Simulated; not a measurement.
## Ga2Ge4Pb3O14: field gradients at two levels of theory

Cell: a Materials Project structure (computed, not necessarily an observed phase), atoms as given.

```cif
data_Ga2Ge4Pb3O14
_symmetry_space_group_name_H-M 'P321'
_symmetry_Int_Tables_number 150
_cell_length_a 8.5416
_cell_length_b 8.5416
_cell_length_c 5.0110
_cell_angle_alpha 90.000
_cell_angle_beta 90.000
_cell_angle_gamma 120.000
loop_
_atom_site_label
_atom_site_type_symbol
_atom_site_symmetry_multiplicity
_atom_site_Wyckoff_symbol
_atom_site_fract_x
_atom_site_fract_y
_atom_site_fract_z
Ga Ga 2 d 0.6667 0.3333 0.4952
Ge3 Ge 3 f 0.2454 0.0000 0.5000
Ge4 Ge 1 a 0.0000 0.0000 0.0000
Pb Pb 3 e 0.5791 0.0000 0.0000
O10 O 2 d 0.6667 0.3333 0.8526
O11 O 6 g 0.5528 0.7146 0.6651
O13 O 6 g 0.7924 0.9097 0.2326
```

One atom of each set is listed.

First run. Computed with an electronic-structure code: DFT, PBE, plane waves and PAW, scalar-relativistic, 420 eV cutoff, Γ-centred 3×3×5 k-points, Fermi–Dirac smearing 0.02 eV.

```csv
site,V_zz (10²¹ V/m²),η
Ga,-6.88,0.00
Ge3,-2.61,0.88
Ge4,-2.45,0.00
Pb,-19.43,0.80
O10,5.29,0.00
O11,9.10,0.31
O13,10.78,0.82
```

Second run. The same atoms and settings, except that the functional is r2SCAN and the cutoff is 500 eV.

(1) What does the second run give?

Answers

(1) 

| site | V_zz | η | change of V_zz |
| --- | --- | --- | --- |
| Ga | -7.25 | 0.00 | -0.37 |
| Ge3 | -2.72 | 0.89 | -0.11 |
| Ge4 | -2.46 | 0.00 | -0.01 |
| Pb | -18.63 | 0.83 | +0.80 |
| O10 | 5.28 | 0.00 | -0.01 |
| O11 | 9.08 | 0.31 | -0.02 |
| O13 | 10.91 | 0.80 | +0.13 |

The largest change of V_zz is on Pb, from -19.43 to -18.63. In per cent, |V_zz| changes by +5 on Ga, +1 to +4 on Ge, -4 on Pb, 0 to +1 on O (all sites that start above 0.5).

Spin–orbit coupling is left out, which by the program's warning shifts gradients at and beside heavy atoms such as Pb by some per cent, and by up to a factor of two.
For the second run: At this cell the r2SCAN pressure is -6 GPa, so with r2SCAN the cell would shrink if it were relaxed. The entry's cell may itself be off. The largest force is 0.4 eV/Å, so the atoms aren't at the calculated equilibrium and relaxing them would move these values.

Of two timed runs behind this (inputs of 23 atoms), the shorter took 96 s of wall time and the longer 3.1 min, on one thread of Arm Neoverse V1. Launch command: `dft run input.yaml --threads 1 --pin off --max-ram 2560MiB --backend cpu --events-out ev --progress --plain --runs-dir out`. The hosts were shared with other jobs. The program was a development build.
